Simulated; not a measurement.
Rb2O under strain

The calculation used DFT PBEsol, scalar-relativistic, plane waves, PAW. Run with 420 eV cutoff, 6×6×4 k-mesh, Gaussian smearing of 0.02 eV, no spin polarisation.

The relaxed crystal:

```xyz
6
Lattice="3.3463 3.3463 0.0000 -3.3463 3.3463 0.0000 0.0000 0.0000 6.6925" Properties=species:S:1:pos:R:3 pbc="T T T"
Rb   -1.6731    1.6731    5.0194
Rb    1.6731    1.6731    5.0194
Rb    1.6731    1.6731    1.6731
Rb   -1.6731    1.6731    1.6731
O     0.0000    0.0000    0.0000
O     0.0000    3.3463    3.3463
```

Deformation: all cell vectors scaled alike, the atoms relaxed, all within the symmetry that the strain leaves. Energies are extrapolated to zero smearing. Gaps are Kohn–Sham gaps over the whole zone.

| strain (%) | ΔE (meV/atom) | a (Å) | b (Å) | c (Å) | gap (eV) |
| --- | --- | --- | --- | --- | --- |
| -4.5 | 44.6 | 4.519 | 4.519 | 6.391 | 1.95 |
| -3.0 | 18.5 | 4.590 | 4.590 | 6.492 | 1.78 |
| -1.5 | 4.2 | 4.661 | 4.661 | 6.592 | 1.63 |
| +0.0 | 0.0 | 4.732 | 4.732 | 6.693 | 1.48 |
| +1.5 | 4.3 | 4.803 | 4.803 | 6.793 | 1.34 |
| +3.0 | 15.8 | 4.874 | 4.874 | 6.893 | 1.22 |
| +4.5 | 33.3 | 4.945 | 4.945 | 6.994 | 1.10 |

(1) What stiffness (1/V) d²E/dε² at zero strain does a cubic fit over all points give?

(2) How fast does the gap move with strain on either side?

Results:

(1) A cubic fit gives (1/V) d²E/dε² = 247 GPa at zero strain (nine times the bulk modulus at fixed shape).

(2) -97 meV per percent on the compressed side and -91 meV per percent on the stretched side.

Run times: 14 of the runs behind this (inputs of 6 atoms) took 7.6 to 30 s of wall time each (median 17 s), on one thread (processor not recorded). The program was a development build.
